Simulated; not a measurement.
# ZrRh: restoring forces

ZrRh is deformed so: atom 2 (Rh) moved by (0.017, 0.017, 0.017) Å. What stress and forces result, by LAPW, PAW and all-electron datasets made for the crystal?

Computed with an electronic-structure code (DFT PBE, scalar-relativistic, unless a step's input says otherwise).

**1. Starting point**

The structure is cubic, space group Pm-3m (No. 221). Conventional cell: a = 3.295 Å, b = 3.295 Å, c = 3.295 Å, α = 90.00°, β = 90.00°, γ = 90.00°. Zr (site symmetry m-3m) has 8 Rh at 2.85 Å as nearest neighbours. Rh (site symmetry m-3m) is surrounded by 8 Zr at 2.85 Å.

Coordinates:

```cif
data_structure
_symmetry_space_group_name_H-M 'Pm-3m'
_symmetry_Int_Tables_number 221
_cell_length_a 3.2950
_cell_length_b 3.2950
_cell_length_c 3.2950
_cell_angle_alpha 90.000
_cell_angle_beta 90.000
_cell_angle_gamma 90.000
_cell_volume 35.77
loop_
_atom_site_label
_atom_site_type_symbol
_atom_site_symmetry_multiplicity
_atom_site_Wyckoff_symbol
_atom_site_fract_x
_atom_site_fract_y
_atom_site_fract_z
_atom_site_occupancy
Zr1 Zr 1 b 0.50000 0.50000 0.50000 1
Rh1 Rh 1 a 0.00000 0.00000 0.00000 1
```

The file gives the conventional cell by its symmetry; the runs use the cell typed in the input.

Atoms are numbered in the order of the input: Zr1, Rh2.

**2. The deformed structure**

Space group Pm-3m before, R3m after.

**3. Full-potential LAPW**

The input, input.yaml:

```yaml
crystal:
  lattice:
    - [3.295, 0.0, 0.0]
    - [0.0, 3.295, 0.0]
    - [0.0, 0.0, 3.295]
  atoms:
    - { symbol: Zr, position: [0.5, 0.5, 0.5] }
    - { symbol: Rh, position: [0.0052567527, 0.0052567527, 0.0052567527] }
kpoints:
  mp_grid: { grid: [11, 11, 11] }
scf:
  occupations: { method: fermi_dirac, width: 0.05 }
hamiltonian:
  xc: pbe
  pseudopotentials: { kind: all_electron, lapw: { basis_error: 0.001 } }
output:
  forces: true
  stress: true
  eigenvalues: true
```

Command:

```bash
$ dft run input.yaml --threads 1 --pin off --max-ram 2048MiB --backend cpu --events-out ev --progress --plain --runs-dir out
```

Output, cut to the lines that bear on the results:

```text
LAPW: plane waves up to 7.807 Å⁻¹, error target 1.0e-3 eV per atom; small_component_spin mean_spin; Zr in spheres of 1.369 Å, 28 of its electrons in bands, Dirac shells []; Rh in spheres of 1.455 Å, 27 of its electrons in bands, Dirac shells []
[...]
Pseudopotentials: kind: all_electron
Pseudopotential: Zr, LAPW, valence charge 28, Koelling and Harmon's equation, gaussian nucleus
Pseudopotential: Rh, LAPW, valence charge 27, Koelling and Harmon's equation, gaussian nucleus
Functional definition: PBE
[...]
Crystal: 2 atoms, lattice volume = 35.774 Å³
Basis set: ecut = 232.21598182229357 eV, 257 PW (Γ), exchange–correlation at level 2
Bands: 33, of which v1, the nominal top of the filled ones, is band 28 counted from 1 (27 counted from 0)
Symmetry: 6 space group operations
Space group: R3m (ITA 160), of the structure as read, at distance tolerance 3.3e-5 Å
k-points: 146 of 1331 (time reversal used)
[...]
SCF iter   1: F=—  HF=-228116.555943 eV  |F-HF|=—  |Δ(HF+E_count)|=         —  Δρ=3.19e-2  dr2=3.13e-1  ethr=5.67e-4  ⟨swp⟩=2.5  Hψ=30090  notcnv=0
[...]
the basis was enlarged: its passes take 154.1 KiB over the memory plan, 1 of 1 planned eigensolver slots
[...]
SCF iter  11: F=-228115.928566 eV  HF=-228115.928566 eV  |F-HF|=8.06e-9  |Δ(HF+E_count)|=   1.16e-7  Δρ=1.36e-5  dr2=3.72e-8  ethr=1.99e-9  ⟨swp⟩=2.0  Hψ=14445  notcnv=0
[...]
SCF converged after 11 iterations
Free energy (F): -228115.928566 eV
[...]
E sigma→0 (E₀):  -228115.920101 eV
Entropy (-TS):   -0.016930 eV (-8.465 meV/atom)
Fermi energy:    20.045071 eV
[...]
--- Forces (eV/Å), atoms counted from 1 ---
  atom   1  Zr     0.06887745     0.06887745     0.06887745
  atom   2  Rh    -0.06887259    -0.06887259    -0.06887259
[...]
--- Stress (GPa, compression-positive) ---
        0.141606       0.009191       0.009191
        0.009191       0.141606       0.009191
        0.009191       0.009191       0.141606
  P = ⅓ Tr σ = 0.1416 GPa (1.416 kbar)
--- Band table (eV; the first three rows and the last of 146) ---
[...]
```

Wall time 86 s (1 thread of Arm Neoverse V1, shared host); peak memory 0.54 GiB.

Read from it: pressure 0.14 GPa; no gap; largest force 0.119 eV/Å.

**4. Frozen-core PAW**

input.yaml, as its differences from that of step 3:

```diff
@@ -14,3 +14,3 @@
   xc: pbe
-  pseudopotentials: { kind: all_electron, lapw: { basis_error: 0.001 } }
+  pseudopotentials: { kind: paw }
 output:
@@ -19 +19,2 @@
   eigenvalues: true
+  efg: { contact_densities: true }
```

Command:

```bash
$ dft run input.yaml --threads 1 --pin off --max-ram 2048MiB --backend cpu --events-out ev --progress --plain --runs-dir out
```

Output, cut to the lines that bear on the results:

```text
Zr, Rh: output.efg is read without spin–orbit coupling, which moves field gradients at and beside such atoms by some per cent and up to a factor of two; PAW files take it under magnetization.noncollinear and magnetization.spin_orbit
[...]
Pseudopotentials: kind: paw
Pseudopotential: Zr, paw, valence charge 12, recommended cutoff 420 eV (normal)
Pseudopotential: Rh, paw, valence charge 17, recommended cutoff 420 eV (normal)
[... 1 set-up line as earlier in the session ...]
[...]
Crystal: 2 atoms, lattice volume = 35.774 Å³
Basis set: ecut = 420 eV, 739 PW (Γ), exchange–correlation on 48×48×48 points (8 copies of the dense FFT grid, shifted against one another)
Bands: 19, of which v1, the nominal top of the filled ones, is band 15 counted from 1 (14 counted from 0)
[... 2 set-up lines as earlier in the session ...]
[...]
  atom   1  Zr     0.06875579     0.06875579     0.06875579
  atom   2  Rh    -0.06884993    -0.06884993    -0.06884993
[...]
--- Stress (GPa, compression-positive) ---
        0.143780       0.009223       0.009223
        0.009223       0.143780       0.009223
        0.009223       0.009223       0.143780
  P = ⅓ Tr σ = 0.1438 GPa (1.438 kbar)
--- PAW observables at the nuclei: V_zz in 10²¹ V/m², potentials from the cell's mean, atoms counted from 1 ---
  atom   1  Zr V_zz =    +0.006348   η = 0.0000   by run symmetry: allowed
            electrostatic potential = -5932.006052 V   contact ρ = 490536.366423 e/Å³
  atom   2  Rh V_zz =    +0.018979   η = 0.0000   by run symmetry: allowed
            electrostatic potential = -7025.313294 V   contact ρ = 789901.741137 e/Å³
--- Band table (eV; the first three rows and the last of 146) ---
  k-point 0: bands = ["-60.5124", "-31.2558", "-28.4060", "-28.4056", "-28.4056", "-9.0902", "-9.0901", "-9.0901", "11.1629", "13.1807", "13.1807", "15.7658", "15.7692", "15.7692", "19.1243", "19.1243", "22.1552", "22.1552", "22.1606"]
[...]
```

It took 9.5 s on 1 thread of Arm Neoverse V1, shared host; peak memory 0.44 GiB.

This run gives: pressure 0.14 GPa; no gap; largest force 0.119 eV/Å.

**5. Datasets made for this crystal**

input.yaml, as its differences from that of step 4:

```diff
@@ -14,3 +14,3 @@
   xc: pbe
-  pseudopotentials: { kind: paw }
+  pseudopotentials: { kind: all_electron, datasets: crystal }
 output:
```

Command:

```bash
$ dft run input.yaml --threads 1 --pin off --max-ram 2048MiB --backend cpu --events-out ev --progress --plain --runs-dir out
```

Output, cut to the lines that bear on the results:

```text
[...]
band count auto-derived: 21 (N_el = 29.0; filled up to band 15; 19 by the electrons, moments and atoms)
Zr, Rh: output.efg is read without spin–orbit coupling, which moves field gradients at and beside such atoms by some per cent and up to a factor of two; PAW files take it under magnetization.noncollinear and magnetization.spin_orbit
[...]
[... 1 set-up line as earlier in the session ...]
Pseudopotential: Zr, paw, valence charge 12, recommended cutoff 260 eV (normal), Koelling and Harmon's equation, gaussian nucleus
Pseudopotential: Rh, paw, valence charge 17, recommended cutoff 260 eV (normal), Koelling and Harmon's equation, gaussian nucleus
[... 1 set-up line as earlier in the session ...]
[...]
Crystal: 2 atoms, lattice volume = 35.774 Å³
Basis set: ecut = 260 eV, 341 PW (Γ), exchange–correlation on 36×36×36 points (8 copies of the dense FFT grid, shifted against one another)
[...]
  atom   1  Zr     0.06889704     0.06889704     0.06889704
  atom   2  Rh    -0.06890767    -0.06890767    -0.06890767
[...]
--- Stress (GPa, compression-positive) ---
        0.142550       0.009214       0.009214
        0.009214       0.142550       0.009214
        0.009214       0.009214       0.142550
  P = ⅓ Tr σ = 0.1425 GPa (1.425 kbar)
--- PAW observables at the nuclei: V_zz in 10²¹ V/m², potentials from the cell's mean, atoms counted from 1 ---
  atom   1  Zr V_zz =    +0.005887   η = 0.0000   by run symmetry: allowed
            electrostatic potential = -5931.995412 V   contact ρ = 490603.142385 e/Å³
  atom   2  Rh V_zz =    +0.019020   η = 0.0000   by run symmetry: allowed
            electrostatic potential = -7025.366322 V   contact ρ = 789931.117250 e/Å³
--- Band table (eV; the first three rows and the last of 146) ---
  k-point 0: bands = ["-58.5263", "-29.2643", "-26.4154", "-26.4149", "-26.4149", "-7.0997", "-7.0996", "-7.0996", "13.1553", "15.1719", "15.1719", "17.7568", "17.7601", "17.7601", "21.1167", "21.1167", "24.1488", "24.1488", "24.1542"]
[...]
```

Run time: 43 s. Hardware: 1 thread of Arm Neoverse V1, shared host; peak memory 0.76 GiB.

Result: pressure 0.14 GPa; no gap; largest force 0.119 eV/Å.

**6. Stress and forces compared**

Stress (GPa, compression positive):

```csv
method,xx,yy,zz,yz,xz,xy
LAPW,0.14,0.14,0.14,0.01,0.01,0.01
PAW,0.14,0.14,0.14,0.01,0.01,0.01
crystal datasets,0.14,0.14,0.14,0.01,0.01,0.01
```

Forces (eV/Å):

```csv
atom,LAPW x,LAPW y,LAPW z,PAW x,PAW y,PAW z,crystal datasets x,crystal datasets y,crystal datasets z
Zr1,0.069,0.069,0.069,0.069,0.069,0.069,0.069,0.069,0.069
Rh2,-0.069,-0.069,-0.069,-0.069,-0.069,-0.069,-0.069,-0.069,-0.069
```

| method | pressure (GPa) | largest force (eV/Å) | Vzz Zr1 (10²¹ V/m²) | Vzz Rh2 (10²¹ V/m²) | SCF cycles, all passes | time |
| --- | --- | --- | --- | --- | --- | --- |
| LAPW | 0.14 | 0.119 | – | – | 11 | 86 s |
| PAW | 0.14 | 0.119 | 0.01 | 0.02 | 6 | 9.5 s |
| crystal datasets | 0.14 | 0.119 | 0.01 | 0.02 | 10 | 43 s |

**7. Summary of results**

| quantity | value |
| --- | --- |
| pressure | LAPW 0.14, PAW 0.14, crystal datasets 0.14 GPa |
| largest shear or deviatoric stress (LAPW) | 0.01 GPa |
| force on Rh2 along the move | -0.119 eV/Å |

In words: The force on Rh2 points against the move, a stiffness of 3.98 eV/Å² with all periodic images moving together. No run of the undeformed cell stands beside it, so the pressure holds what the given cell had before the change. PAW: stress within 0.01 GPa of LAPW, forces within 1 meV/Å. Crystal datasets: stress within 0.01 GPa of LAPW, forces within 1 meV/Å.
